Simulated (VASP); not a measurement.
The system is CdSnAs2.

```
Cd Sn As
1.0
    -3.07305    3.07305    6.02116
     3.07305   -3.07305    6.02116
     3.07305    3.07305   -6.02116
Cd Sn As
2 2 4
Direct
  0.00000 0.00000 0.00000
  0.75000 0.25000 0.50000
  0.25000 0.75000 0.50000
  0.50000 0.50000 0.00000
  0.62036 0.62500 0.49536
  0.37500 0.87036 0.99536
  0.12964 0.12500 0.50464
  0.87500 0.37964 0.00464
```

The cell is a database's computed one.

```yaml
Program: VASP 6.6.1
Task: relaxation of cell and atoms
Functional: LDA
Potentials_or_basis: VASP PAW LDA potentials, release 64 (Cd, Sn_d, As)
Cutoff: 600 eV
k_mesh: 8 × 8 × 8
Occupations: gaussian, width 0.03 eV
Spin: no spin polarisation
```

At the start: pressure -2.3 GPa; volume 28.43 Å³/atom.

**Question.** Where does the relaxation end?

**Answer.** Over 6 steps the energy falls by 10.2 meV/atom and the volume is 27.23 Å³/atom (-4.2 %); space group I-42d (No. 122, to 0.05 Å).

The path:
```tsv
step	energy change (eV)	largest force (eV/Å)	pressure (GPa)	volume (Å³)
1	0.0000	0.1704	-2.26	227.45
2	-0.0640	0.1902	1.01	214.48
3	-0.0735	0.1861	0.08	217.75
4	-0.0787	0.1065	0.05	217.72
5	-0.0812	0.0010	0.03	217.67
6	-0.0814	0.0003	-0.02	217.85
```

Final structure:
```
Cd Sn As
1.0
    -3.02615    3.02615    5.94717
     3.02615   -3.02615    5.94717
     3.02615    3.02615   -5.94717
Cd Sn As
2 2 4
Cartesian
  0.0000 0.0000 0.0000
  0.0000 3.0261 2.9736
  3.0261 0.0000 2.9736
  0.0000 0.0000 5.9472
  1.5131 1.5117 4.4604
  4.5378 1.5131 1.4868
  1.5131 1.5145 -1.4868
  -1.5117 1.5131 7.4340
```

Run time: the LDA cell relaxation behind this (8 atoms in its input) took 23 min of wall time on 2 MPI ranks of Intel Xeon 6975P-C (Granite Rapids). Command: `mpirun -np 2 vasp_std > vasp.out`. The host was shared with other jobs.
